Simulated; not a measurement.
# LaSi31: the cost of one run

All numbers below are computed with an electronic-structure code (DFT PBE, scalar-relativistic, plane waves, PAW).

4 further runs of the same task are left out: 4 set aside as unsound or not needed.

## Step 1: Starting point

The cell holds 32 atoms (LaSi31): a = 9.474 Å, b = 9.474 Å, c = 9.474 Å, α = 109.47°, β = 109.47°, γ = 109.47°.

The coordinates of this cell stand in the input of its own run.

The host was relaxed before at PBE: a = 5.470 Å, b = 5.470 Å, c = 5.470 Å, α = 90.00°, β = 90.00°, γ = 90.00° (conventional cell), 20.459 Å³/atom.

Places, in fractions of the supercell: La in place of Si at (0.250, 0.000, 0.500). The start keeps the symmetry of the ideal site.

Earlier runs gave the host's free energy in this supercell, -20345.853 eV, its gap, 0.61 eV, and ε0 = 12.98.

## Step 2: Charge 0, atoms relaxed

input.yaml reads:

```yaml
crystal:
  lattice:
    - [5.4700936576, -5.4700936576, 5.4700936576]
    - [-5.4700936576, 5.4700936576, 5.4700936576]
    - [-5.4700936576, -5.4700936576, -5.4700936576]
  atoms:
    - { symbol: La, position: [0.25, 0.0, 0.5], spin: 0.2 }
    - { symbol: Si, position: [0.5, 0.0, 0.25] }
    - { symbol: Si, position: [0.75, 0.0, 0.0] }
    - { symbol: Si, position: [0.0, 0.25, 0.5] }
    - { symbol: Si, position: [0.25, 0.25, 0.25] }
    - { symbol: Si, position: [0.0, 0.0, 0.75] }
    - { symbol: Si, position: [0.75, 0.5, 0.5] }
    - { symbol: Si, position: [0.5, 0.25, 0.0] }
    - { symbol: Si, position: [0.75, 0.25, 0.75] }
    - { symbol: Si, position: [0.0, 0.5, 0.25] }
    - { symbol: Si, position: [0.5, 0.75, 0.5] }
    - { symbol: Si, position: [0.25, 0.5, 0.0] }
    - { symbol: Si, position: [0.75, 0.75, 0.25] }
    - { symbol: Si, position: [0.5, 0.5, 0.75] }
    - { symbol: Si, position: [0.0, 0.75, 0.0] }
    - { symbol: Si, position: [0.25, 0.75, 0.75] }
    - { symbol: Si, position: [0.25, 0.75, 0.0] }
    - { symbol: Si, position: [0.5, 0.75, 0.75] }
    - { symbol: Si, position: [0.75, 0.75, 0.5] }
    - { symbol: Si, position: [0.0, 0.0, 1.0] }
    - { symbol: Si, position: [0.25, 0.0, 0.75], spin: 0.2 }
    - { symbol: Si, position: [0.0, 0.75, 0.25], spin: 0.2 }
    - { symbol: Si, position: [0.75, 0.25, 0.0] }
    - { symbol: Si, position: [0.5, 0.0, 0.5], spin: 0.2 }
    - { symbol: Si, position: [0.75, 0.0, 0.25] }
    - { symbol: Si, position: [0.0, 0.25, 0.75] }
    - { symbol: Si, position: [0.5, 0.5, 0.0] }
    - { symbol: Si, position: [0.25, 0.25, 0.5], spin: 0.2 }
    - { symbol: Si, position: [0.75, 0.5, 0.75] }
    - { symbol: Si, position: [0.5, 0.25, 0.25] }
    - { symbol: Si, position: [0.0, 0.5, 0.5] }
    - { symbol: Si, position: [0.25, 0.5, 0.25] }
  host:
    lattice:
      - [0.0, 2.7350468288, 2.7350468288]
      - [2.7350468288, 0.0, 2.7350468288]
      - [2.7350468288, 2.7350468288, 0.0]
    atoms:
      - { symbol: Si, position: [0.25, 0.25, 0.25] }
      - { symbol: Si, position: [0.0, 0.0, 0.0] }
basis:
  ecutwfc: 420
  xc_grid: 2
kpoints:
  mp_grid: { grid: [2, 2, 2], shift: [0.5, 0.5, 0.5] }
hamiltonian:
  xc: pbe
scf:
  occupations: { method: gaussian, width: 0.02 }
  lower_state_search: "off"
output:
  forces: true
  stress: false
  eigenvalues: true
  populations: true
  charged_corrections:
    defect_position: [0.25, 0.0, 0.5]
    epsilon: [[12.9837, 0.0, 0.0], [0.0, 12.9837, 0.0], [0.0, 0.0, 12.9837]]
magnetization:
  spin_polarized: true
relax:
  adjacent_minimum: "off"
  f_tol: 0.03
  max_steps: 40
```

On the command line:

```sh
> dft run input.yaml --threads 8 --pin off --max-ram 16384MiB --backend cpu --events-out ev --progress --plain --runs-dir out
```

Q: Estimate wall time and peak memory on 8 threads of Arm Neoverse V1, shared host.

About 36 s, with a peak of 1.6 GiB.
